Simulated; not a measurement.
**TiAu**

The computed numbers are results of r²SCAN, scalar-relativistic (no spin polarisation) in a plane-wave PAW code at 500 eV, 8×12×8 k-mesh, Gaussian smearing of 0.05 eV. The datasets are the program's generated set soft_2.

```cif
data_structure
_symmetry_space_group_name_H-M 'Pmma'
_symmetry_Int_Tables_number 51
_cell_length_a 4.6909
_cell_length_b 2.8745
_cell_length_c 4.9346
_cell_angle_alpha 90.000
_cell_angle_beta 90.000
_cell_angle_gamma 90.000
_cell_volume 66.54
loop_
_atom_site_label
_atom_site_type_symbol
_atom_site_symmetry_multiplicity
_atom_site_Wyckoff_symbol
_atom_site_fract_x
_atom_site_fract_y
_atom_site_fract_z
_atom_site_occupancy
Au1 Au 2 f 0.25000 0.50000 0.31554 1
Ti1 Ti 2 e 0.25000 0.00000 0.80793 1
```

The chain of runs began from a structure of the Materials Project database, expanded in volume; all values here are this work's own. Such entries can be computed or ordered models and not known phases.

The cell above was scaled in volume, and shape and atoms were relaxed at each volume within its symmetry. Energies are counted from the cell above.

Cell and atoms are those of this level's equilibrium.

```
V (Å³/atom)  ΔE (meV/atom)  P (GPa)
      15.97           13.3      6.5
      16.30            3.2      3.2
      16.63            0.0     -0.1
      16.97            3.3     -3.0
      17.30           12.2     -5.6
      17.80           35.0     -8.9
```

What do the points give for the equilibrium volume, the bulk modulus and its pressure derivative (third-order Birch–Murnaghan)?

V0 = 16.63 Å³/atom, B0 = 153 GPa, B0′ isn't fixed: the energies give 4.3, and a fit of the pressures differs by over 0.35.

B0·V0 = 152.7 GPa × 16.63 Å³ = 15.85 eV/atom sets the scale: near the minimum ΔE ≈ ½ B0 V0 x², with x = V/V0 − 1, and a pressure of 1.5 GPa squeezes the volume by about 1 %. At the ends of the curve: x = −3.9 % predicts 12.3 meV/atom and the run gives 13.3; x = +7.1 % predicts 39.5 meV/atom and the run gives 35.0. Compression costs more and expansion less than the parabola says, since the crystal stiffens as it shrinks; B0′ measures that.

For elements this heavy, spin–orbit coupling would shift levels and gaps; it isn't included here. The run is a metal.

Wall times with 4 atoms in the input, where recorded: r2SCAN fixed-volume relaxation (5 runs), 47 s to 1.8 min each; r2SCAN single point, 59 s. They ran on 4 threads of Arm Neoverse V2. Launch command: `dft run input.yaml --threads 4 --pin off --max-ram 7168MiB --backend cpu --events-out ev --progress --plain --runs-dir out`. Each time covers all that its run computed. The hosts were shared, so the times are rough. The program was a development build.
